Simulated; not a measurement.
Squeezing and stretching SiO2

Reference cell: a refined structure from the COD, ions relaxed with PBE at fixed cell.

Space group P3_221 (No. 154); a = 4.9164, c = 5.4084 Å, γ = 120.00°.

| site | Wyckoff | site symmetry | x | y | z |
| --- | --- | --- | --- | --- | --- |
| Si | 3a | .2. | 0.4659 | 0.0000 | 0.6667 |
| O | 6c | 1 | 0.4102 | 0.2742 | 0.7794 |

One atom of each set is listed.

Computed with an electronic-structure code: DFT, PBE, plane waves and PAW, scalar-relativistic, 420 eV cutoff, Γ-centred 7×7×6 k-points, Fermi–Dirac smearing 0.02 eV.

The cell is scaled uniformly, and the ions relax again at each size.

| V/V₀ | pressure (GPa) | gap on the k-mesh (eV) |
| --- | --- | --- |
| 0.94 | 5.5 | 6.03 |
| 0.96 | ? | ? |
| 0.98 | 3.2 | 5.91 |
| 1.00 | 2.3 | 5.85 |
| 1.02 | 1.4 | 5.80 |
| 1.04 | 0.7 | 5.74 |
| 1.06 | 0.1 | 5.69 |

Task: Estimate the row at V/V₀ = 0.96, the equilibrium volume and the bulk modulus.

Result: pressure (GPa): 4.3; gap on the k-mesh (eV): 5.97. Worked: a parabola in ln(V/V₀) through the other 6 rows gives 4.3 GPa there. It crosses zero pressure at V/V₀ = 1.063, the equilibrium volume of this functional, where the bulk modulus is B = −dP/d ln V = 30 GPa. The shape of the cell is held, so in this non-cubic crystal both values are those of uniform scaling, and B is an upper bound to the hydrostatic one. The gap falls as the cell grows, by 0.028 eV per per cent of volume.

PBE gaps are too small, by a third to a half in many semiconductors; their changes with volume are better.

Timing: 7 timed runs behind this (inputs of 9 atoms) took 14 to 27 s of wall time each (median 19 s), on 4 threads of Intel Xeon Platinum 8259CL (Skylake/Cascade Lake). Launch command: `dft run input.yaml --threads 4 --pin off --max-ram 8192MiB --backend cpu --events-out ev --progress --plain --runs-dir out`. The hosts were shared, so the times are rough. The program was a development build.
